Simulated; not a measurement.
Hf7ScO16: frames of a relaxation, Sc_Hf, charge +0, atoms relaxed at the host's cell

Level of theory: PBEsol, collinear spin, scalar-relativistic; plane waves to 420 eV (PAW set soft_2), k-mesh 2×2×2 shifted by half a step.

Positions in Å and forces in eV/Å; free energies count from the last frame.

```
24
Lattice="4.217 0.000 5.195 -5.096 5.177 0.002 -5.096 -5.177 0.002" Properties=species:S:1:pos:R:3:forces:R:3 pbc="T T T" step=1 dE=0.132eV
Sc   -4.305    2.366    3.682    0.383    0.212   -0.001
Hf   -4.305   -2.811    3.682    0.394    0.137    0.082
Hf    2.988   -0.222    4.114   -0.540   -0.094   -0.097
Hf   -2.108   -0.222    4.116   -0.566    0.353   -0.379
Hf   -1.669    2.811    1.517   -0.878   -0.205    0.244
Hf   -1.669   -2.366    1.517   -0.236   -0.235   -0.200
Hf   -3.866    0.222    1.083    0.585    0.000    0.395
Hf   -8.962    0.222    1.085    0.533   -0.002   -0.111
O     1.418   -1.337    5.092    0.254    0.422    0.346
O    -3.678   -1.337    5.094   -0.033   -0.095   -0.075
O    -2.735    1.252    2.703    0.373   -0.248   -0.273
O    -2.735   -3.925    2.703   -0.094    0.116    0.087
O    -2.296    1.337    0.105   -0.009    0.081   -0.094
O    -7.392    1.337    0.107    0.183   -0.344    0.463
O    -3.239    3.925    2.496    0.333    0.303   -0.328
O    -3.239   -1.252    2.496   -0.166   -0.136    0.081
O    -5.032    1.746    1.773   -0.235   -0.231   -0.474
O    -5.032   -3.431    1.773   -0.046   -0.007    0.062
O    -5.598   -0.842    0.829    0.055   -0.036    0.098
O    -0.503   -0.842    0.827    0.097   -0.053    0.078
O    -0.942    3.431    3.426    0.256   -0.041    0.037
O    -0.942   -1.746    3.426   -0.316    0.287    0.039
O    -5.471    0.842    4.372   -0.323   -0.300    0.122
O    -0.376    0.842    4.370   -0.002    0.114   -0.103
```

```
24
Lattice="4.217 0.000 5.195 -5.096 5.177 0.002 -5.096 -5.177 0.002" Properties=species:S:1:pos:R:3:forces:R:3 pbc="T T T" step=2 dE=0.015eV
Sc   -4.288    2.376    3.673   -0.104    0.104    0.035
Hf   -4.299   -2.812    3.689    0.130    0.074   -0.026
Hf    2.974   -0.225    4.112   -0.133    0.029   -0.039
Hf   -2.130   -0.211    4.107   -0.096    0.094    0.030
Hf   -1.698    2.808    1.525   -0.156   -0.030    0.017
Hf   -1.673   -2.373    1.517   -0.039   -0.096   -0.073
Hf   -3.848    0.211    1.094    0.074   -0.067    0.036
Hf   -8.950    0.235    1.076    0.104    0.061   -0.053
O     1.435   -1.322    5.113    0.077    0.042   -0.002
O    -3.685   -1.338    5.091    0.008   -0.003   -0.008
O    -2.714    1.238    2.682    0.036   -0.011   -0.014
O    -2.741   -3.917    2.711   -0.038    0.081    0.012
O    -2.297    1.339    0.101   -0.008    0.030   -0.021
O    -7.373    1.320    0.129   -0.039   -0.101   -0.009
O    -3.223    3.956    2.476    0.135   -0.133    0.074
O    -3.252   -1.272    2.502   -0.103    0.104    0.018
O    -5.046    1.722    1.752   -0.016   -0.016   -0.045
O    -5.050   -3.436    1.784    0.036   -0.089   -0.045
O    -5.599   -0.851    0.830    0.078   -0.081    0.011
O    -0.486   -0.854    0.826    0.111   -0.045    0.095
O    -0.927    3.440    3.424   -0.071    0.026    0.031
O    -0.948   -1.727    3.423    0.075    0.031    0.003
O    -5.487    0.846    4.369   -0.031   -0.005    0.041
O    -0.384    0.848    4.376   -0.031    0.001   -0.068
```

```
24
Lattice="4.217 0.000 5.195 -5.096 5.177 0.002 -5.096 -5.177 0.002" Properties=species:S:1:pos:R:3:forces:R:3 pbc="T T T" step=4 dE=0.000eV
Sc   -4.304    2.387    3.674    0.014   -0.010   -0.016
Hf   -4.296   -2.802    3.687    0.015   -0.010    0.004
Hf    2.969   -0.221    4.115   -0.025   -0.022    0.001
Hf   -2.136   -0.201    4.107   -0.010    0.025    0.006
Hf   -1.704    2.801    1.529   -0.021    0.006    0.001
Hf   -1.674   -2.379    1.512   -0.006    0.006   -0.007
Hf   -3.848    0.207    1.092    0.001    0.011   -0.005
Hf   -8.943    0.234    1.077    0.009    0.009    0.009
O     1.447   -1.321    5.118    0.001    0.010   -0.005
O    -3.682   -1.337    5.096    0.001    0.000   -0.006
O    -2.716    1.242    2.679    0.001    0.004    0.009
O    -2.743   -3.907    2.712   -0.005   -0.004    0.005
O    -2.302    1.341    0.098    0.000   -0.006    0.009
O    -7.376    1.310    0.127   -0.002   -0.009    0.008
O    -3.211    3.952    2.486    0.007   -0.004   -0.003
O    -3.261   -1.262    2.506   -0.002   -0.005   -0.006
O    -5.060    1.700    1.761   -0.007    0.000   -0.003
O    -5.058   -3.456    1.793   -0.008    0.000   -0.017
O    -5.576   -0.886    0.810    0.008    0.007    0.011
O    -0.460   -0.881    0.821    0.015    0.006    0.010
O    -0.923    3.453    3.419    0.005    0.006    0.008
O    -0.938   -1.701    3.403    0.030   -0.022   -0.005
O    -5.503    0.865    4.389   -0.014    0.002   -0.004
O    -0.392    0.861    4.377   -0.007   -0.001   -0.005
```

Caveats: a carrier lies in a band of the host or at its edge, so the energy may hold band filling.

Run times: 5 timed runs behind this took 2.3 s to 2.6 min of wall time each (median 26 s), on 8 threads of Arm Neoverse V2. For example: PBEsol single point (24 atoms), 2.3 s; PBEsol cell relaxation (12 atoms), 26 s; PBEsol relaxation (24 atoms), 60 s; PBEsol phonon run, 2.6 min. Launch command: `dft run input.yaml --threads 8 --pin off --max-ram 16384MiB --backend cpu --events-out ev --progress --plain --runs-dir out`. The times give a sense of scale, and aren't a controlled comparison. The machines were shared with other jobs. The program was a development build.
